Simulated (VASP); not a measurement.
GaP:

```
Ga P
1.0
     3.84172    0.00000    0.00000
    -1.92086    3.32703    0.00000
     0.00000    0.00000    6.33293
Ga P
2 2
Cartesian
  1.9209 1.1090 3.1668
  0.0000 2.2180 0.0003
  1.9209 1.1090 5.5346
  0.0000 2.2180 2.3682
```

Measurements of this composition are mostly on another form, of space group No. 216.

| Quantity | Value |
| --- | --- |
| Program | VASP 6.6.1 |
| Task | relaxation of cell and atoms |
| Functional | LDA |
| Potentials or basis | VASP PAW LDA potentials, release 64 (Ga_d, P) |
| Cutoff | 600 eV |
| k mesh | 9 × 9 × 4 |
| Occupations | gaussian, width 0.02 eV |
| Spin | no spin polarisation |

At the start: pressure -2.9 GPa; volume 20.24 Å³/atom.

Problem. Where does the relaxation end?

Solution. Over 9 steps the energy falls by 5.5 meV/atom and the volume is 19.60 Å³/atom (-3.1 %); space group P6_3mc (No. 186, to 0.05 Å).

The path:
```
step  energy change (eV)  largest force (eV/Å)  pressure (GPa)  volume (Å³)
   1              0.0000                0.0078           -2.85        80.94
   2             -0.0126                0.0205            1.93        76.80
   3             -0.0220                0.0080           -0.02        78.44
   4             -0.0220                0.0088            0.03        78.39
   5             -0.0220                0.0013           -0.08        78.43
   6             -0.0220                0.0053           -0.03        78.42
   7             -0.0220                0.0018           -0.01        78.40
   8             -0.0220                0.0027           -0.01        78.40
   9             -0.0220                0.0005            0.00        78.40
```

Final structure:
```cif
data_structure
_symmetry_space_group_name_H-M 'P 1'
_symmetry_Int_Tables_number 1
_cell_length_a 3.8003
_cell_length_b 3.8003
_cell_length_c 6.2679
_cell_angle_alpha 90.000
_cell_angle_beta 90.000
_cell_angle_gamma 120.000
_cell_volume 78.40
loop_
_atom_site_label
_atom_site_type_symbol
_atom_site_fract_x
_atom_site_fract_y
_atom_site_fract_z
_atom_site_occupancy
Ga1 Ga 0.66667 0.33333 0.50011 1
Ga2 Ga 0.33333 0.66667 0.00011 1
P1 P 0.66667 0.33333 0.87389 1
P2 P 0.33333 0.66667 0.37389 1
```

Caveat: an odd mesh through Γ misses points on the zone boundary, where band edges often lie.

Cost: the LDA cell relaxation behind this (4 atoms in its input) took 4.1 min of wall time on one MPI rank of Intel Xeon Platinum 8488C (Sapphire Rapids). The command was `mpirun -np 1 vasp_std > vasp.out`. The host was shared with other jobs.
